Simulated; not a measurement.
Crystal: ZrO2.

```
Zr O
1.0
     0.00000    2.54507    2.54507
     2.54507    0.00000    2.54507
     2.54507    2.54507    0.00000
Zr O
1 2
Direct
  0.00000 0.00000 0.00000
  0.75000 0.75000 0.75000
  0.25000 0.25000 0.25000
```

Measurements of this composition are mostly on another form, of space group No. 14.

| Property | Result |
| --- | --- |
| Program | unnamed code |
| Task | relaxation of cell and atoms |
| Functional | r2SCAN50 |
| Potentials or basis | built-in PAW |
| Cutoff | 500 eV (not typed: the program's choice for these potentials) |
| k mesh | 5 × 5 × 5 |
| Occupations | fermi-dirac, width 0.05 eV |
| Spin | no spin polarisation |

At the start: volume 10.99 Å³/atom.

How do energy, volume and symmetry change on relaxing?

It ends after 5 steps and the volume is 10.64 Å³/atom (-3.2 %); space group Fm-3m (No. 225, to 0.05 Å).

Step by step:
```tsv
step	energy change (eV)	largest force (eV/Å)	volume (Å³)
1	0.0000	0.0000	32.97
2	-0.0281	0.0000	31.63
3	-0.0304	0.0000	31.94
4	-0.0304	0.0000	31.92
5	-0.0295	0.0000	31.92
```

Final structure:
```
CELL_PARAMETERS angstrom
0.00000 2.51779 2.51779
2.51779 0.00000 2.51779
2.51779 2.51779 0.00000
ATOMIC_POSITIONS crystal
Zr 0.00000 0.00000 0.00000
O 0.75000 0.75000 0.75000
O 0.25000 0.25000 0.25000
```

Caveat: the k mesh is coarse (spacing up to 0.43 Å⁻¹), so the values aren't converged, least of all with exact exchange; the plane-wave basis is chosen anew once the cell has moved, so the energies of steps on either side of that aren't comparable; the PAW data sets come from PBE, with cores solved anew for the run's functional, which leaves a small shift of forces and pressure.

Cost: the r2SCAN50 cell relaxation behind this (3 atoms in its input) took 65 s on 2 threads of Intel Xeon at 2.6 GHz (Ice Lake), with a peak memory of 1.1 GiB. Command: `dft run input.yaml --threads 2 --pin off --max-ram 5632MiB --backend cpu --events-out ev --progress --plain --runs-dir out`. The host was shared, so the time is rough. The program was a development build.
